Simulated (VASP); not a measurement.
# AgI (F-43m) in VASP: vibrations by perturbation theory with LDA

Aim: the vibrations by perturbation theory of AgI with LDA.

Everything below comes from runs of VASP 6.6.1. Logs are shortened: lines on timing, memory, paths and dates and some standing lists are left out, and cuts for length are marked.

## (1) The cell of the first run

The structure is cubic, space group F-43m (No. 216). Conventional cell: a = 6.348 Å, b = 6.348 Å, c = 6.348 Å, α = 90.00°, β = 90.00°, γ = 90.00°. Ag (site symmetry -43m) has 4 I at 2.75 Å within 3.6 Å. Within 3.6 Å of I (site symmetry -43m) lie 4 Ag at 2.75 Å.

## (2) Vibrations by perturbation theory, LDA

Input file INCAR:

```
SYSTEM = AgI
PREC = Accurate ; ENCUT = 520
EDIFF = 1E-8 ; ISMEAR = -1
SIGMA = 0.026 ; LREAL = .False.
LASPH = .True. ; NELM = 60
ALGO = Normal ; ISIF = 2
LWAVE = .False. ; LCHARG = .False.
IBRION = 8 ; NSW = 1
```

Input file KPOINTS:

```
regular mesh
0
Gamma
  10 10 10
  0 0 0
```

Input file POSCAR:

```
AgI
1.0
    0.0000000000      3.1740116317      3.1740116317
    3.1740116317      0.0000000000      3.1740116317
    3.1740116317      3.1740116317      0.0000000000
Ag I
1 1
Direct
    0.0000000000      0.0000000000      0.0000000000
    0.7500000000      0.7500000000      0.7500000000
```

Potentials or basis: VASP PAW LDA potentials, release 64 (Ag, I).

On the command line:

```
cat potpaw_LDA.64/Ag/POTCAR potpaw_LDA.64/I/POTCAR > POTCAR
mpirun -np 1 vasp_std > vasp.out
```

OUTCAR:

```text
SYSTEM = AgI
   PREC = Accurate
   ENCUT = 520
   EDIFF = 1E-8
   ISMEAR = -1
   LREAL = .False.
   LASPH = .True.
   NELM = 60
   ISIF = 2
   IBRION = 8
   NSW = 1

 ion  position               nearest neighbor table
   1  0.000  0.000  0.000-   2 2.75   2 2.75   2 2.75   2 2.75
   2  0.750  0.750  0.750-   1 2.75   1 2.75   1 2.75   1 2.75

  LATTYP: Found a face centered cubic cell.
 ALAT       =     6.3480232634

  Lattice vectors:

 A1 = (   0.0000000000,   3.1740116317,   3.1740116317)
 A2 = (   3.1740116317,   0.0000000000,   3.1740116317)
 A3 = (   3.1740116317,   3.1740116317,   0.0000000000)

Analysis of symmetry for initial positions (statically):
=====================================================================
 Subroutine PRICEL returns:
 Original cell was already a primitive cell.

 Routine SETGRP: Setting up the symmetry group for a
 face centered cubic supercell.

 Subroutine GETGRP returns: Found 24 space group operations
 (whereof 24 operations were pure point group operations)
 out of a pool of 48 trial point group operations.

The static configuration has the point symmetry T_d .

Analysis of symmetry for dynamics (positions and initial velocities):
=====================================================================
 Subroutine PRICEL returns:
 Original cell was already a primitive cell.

 Routine SETGRP: Setting up the symmetry group for a
 face centered cubic supercell.

 Subroutine GETGRP returns: Found 24 space group operations
 (whereof 24 operations were pure point group operations)
 out of a pool of 48 trial point group operations.

The dynamic configuration has the point symmetry T_d .

 Subroutine INISYM returns: Found 24 space group operations
 (whereof 24 operations are pure point group operations),
 and found     1 'primitive' translations

----------------------------------------------------------------------------------------

[... 544 lines left out ...]

 VOLUME and BASIS-vectors are now :
 -----------------------------------------------------------------------------
  energy-cutoff  :      520.00
  volume of cell :       63.95
      direct lattice vectors                 reciprocal lattice vectors
     0.000000000  3.174011632  3.174011632    -0.157529353  0.157529353  0.157529353
     3.174011632  0.000000000  3.174011632     0.157529353 -0.157529353  0.157529353
     3.174011632  3.174011632  0.000000000     0.157529353  0.157529353 -0.157529353

 POSITION                                       TOTAL-FORCE (eV/Angst)
 -----------------------------------------------------------------------------------
      0.00000      0.00000      0.00000         0.000000      0.000000      0.000000
      4.76102      4.76102      4.76102        -0.000000     -0.000000     -0.000000
 -----------------------------------------------------------------------------------
    total drift:                                0.000000      0.000000      0.000000

  FREE ENERGIE OF THE ION-ELECTRON SYSTEM (eV)
  ---------------------------------------------------
  free  energy   TOTEN  =        -6.1236080003 eV

  energy  without entropy=       -6.1236080003  energy(sigma->0) =       -6.12360800

[... ionic steps 2 to 3 ...]

--------------------------------------- Ionic step        4  -------------------------------------------

------------------------ aborting loop because EDIFF is reached ----------------------------------------

[... ionic steps 5 to 6 ...]

--------------------------------------- Ionic step        7  -------------------------------------------

 Free energy of the ion-electron system (eV)
  ---------------------------------------------------
  ---------------------------------------------------
  free energy    TOTEN  =        -0.08139666 eV

  energy without entropy =       -0.08139666

------------------------ aborting loop because EDIFF is reached ----------------------------------------

 INTERNAL STRAIN TENSOR  FOR ION    2  DIRECTION 1   (eV/Angst):
 -----------------------------------------------------------------------------
    -0.00660  0.00000  0.00000
     0.00000  0.01223  5.00914
     0.00000  5.00914  0.01223

 INTERNAL STRAIN TENSOR FOR ION    2 for displacements in x,y,z  (eV/Angst):
          X           Y           Z          XY          YZ          ZX
  --------------------------------------------------------------------------------
  x     0.00000     0.00000     0.00000     0.00000     5.00914     0.00000
  y     0.00000     0.00000     0.00000     0.00000     0.00000     5.00914
  z     0.00000     0.00000     0.00000     5.00914     0.00000     0.00000

 SECOND DERIVATIVES (NOT SYMMETRIZED)
 ------------------------------------
               1X          1Y          1Z          2X          2Y          2Z
  1X    -2.980851    0.000000    0.000000    2.980851    0.000000    0.000000
  1Y     0.000000   -2.980851    0.000000    0.000000    2.980851    0.000000
  1Z     0.000000    0.000000   -2.980851    0.000000    0.000000    2.980851
  2X     2.974378    0.000000    0.000000   -2.974378    0.000000    0.000000
  2Y     0.000000    2.974378    0.000000    0.000000   -2.974378    0.000000
  2Z     0.000000    0.000000    2.974378    0.000000    0.000000   -2.974378

 Eigenvectors and eigenvalues of the dynamical matrix
 ----------------------------------------------------

   1 f  =    3.532998 THz    22.198479 2PiTHz  117.848118 cm-1    14.611298 meV
             X         Y         Z           dx          dy          dz
      0.000000  0.000000  0.000000     0.000000    0.735582    0.000000
      4.761017  4.761017  4.761017     0.000000   -0.677435    0.000000
[... 21 lines left out ...]
   6 f/i=    0.001914 THz     0.012024 2PiTHz    0.063834 cm-1     0.007914 meV
             X         Y         Z           dx          dy          dz
      0.000000  0.000000  0.000000     0.000000    0.000000   -0.677435
      4.761017  4.761017  4.761017     0.000000    0.000000   -0.735582

--------------------------------------------------------------------------------------------------------

 ELASTIC MODULI CONTR FROM IONIC RELAXATION (kBar)
 Direction    XX          YY          ZZ          XY          YZ          ZX
 --------------------------------------------------------------------------------
 XX          -0.0000     -0.0000     -0.0000     -0.0000      0.0000     -0.0000
 YY          -0.0000     -0.0000     -0.0000     -0.0000     -0.0000     -0.0000
 ZZ          -0.0000     -0.0000     -0.0000      0.0000     -0.0000     -0.0000
 XY          -0.0000     -0.0000      0.0000   -227.9666      0.0000      0.0000
 YZ           0.0000     -0.0000     -0.0000      0.0000   -227.9666      0.0000
 ZX          -0.0000     -0.0000     -0.0000      0.0000      0.0000   -227.9666
 --------------------------------------------------------------------------------
```

It took 6.4 min on 1 thread of Intel Xeon Platinum 8259CL at 2.50GHz (Skylake/Cascade Lake), shared host; peak memory 0.46 GiB.

Results:

* Highest phonon frequency at Γ, LO-TO splitting left out: 118 cm⁻¹

Phonon frequencies in cm⁻¹ (negative: imaginary):
```csv
q point,frequencies
"(0.000, 0.000, 0.000)",0 0 0 118 118 118
```

Caveat: spin-orbit coupling is left out, which moves the levels of the heavy elements.
